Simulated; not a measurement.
LiPd, DFT, PBEsol, all-electron LAPW, scalar-relativistic, run on 1 thread of Arm Neoverse V1 on a shared host.

The cell is COD entry 1540314, as deposited and not checked against the literature; nothing was relaxed. The listed cell was then made from it by scaling, straining or moving an atom.

Command: `dft run input.yaml --threads 1 --pin off --max-ram 3072MiB --backend cpu --events-out ev --progress --plain --runs-dir out`

```yaml
crystal:
  lattice:
    - [2.7105137905, 0.0, 0.0]
    - [-1.3552568952, 2.3473737999, 0.0]
    - [0.0, 0.0, 4.0643027651]
  atoms:
    - { symbol: Li, position: [0.6666666667, 0.3333333333, 0.0] }
    - { symbol: Pd, position: [0.0, 0.0, 0.5] }
kpoints:
  mp_grid: { grid: [14, 14, 8] }
  band_path:
    path:
      - [0.0, 0.0, 0.0]
      - [0.5, 0.0, 0.0]
      - [0.3333333333, 0.3333333333, 0.0]
      - [0.0, 0.0, 0.0]
      - [0.0, 0.0, 0.5]
      - [0.5, 0.0, 0.5]
      - [0.3333333333, 0.3333333333, 0.5]
      - [0.0, 0.0, 0.5]
      - [0.5, 0.0, 0.5]
    npoints: 5
scf:
  occupations: { method: fermi_dirac, width: 0.05 }
hamiltonian:
  xc: pbesol
  pseudopotentials: { kind: all_electron, lapw: { basis_error: 0.00025 } }
output:
  forces: true
  stress: true
  eigenvalues: true
```

**Question.** How large is the problem that the program sets up?

**Answer.** 120 irreducible k-points, 311 plane waves at Γ, 20 bands.

**Question.** About how long does it take, and how much memory does it use?

**Answer.** 41 s of wall time for 8 SCF iterations, with a peak of 0.45 GiB. Times on shared machines scatter by tens of per cent.
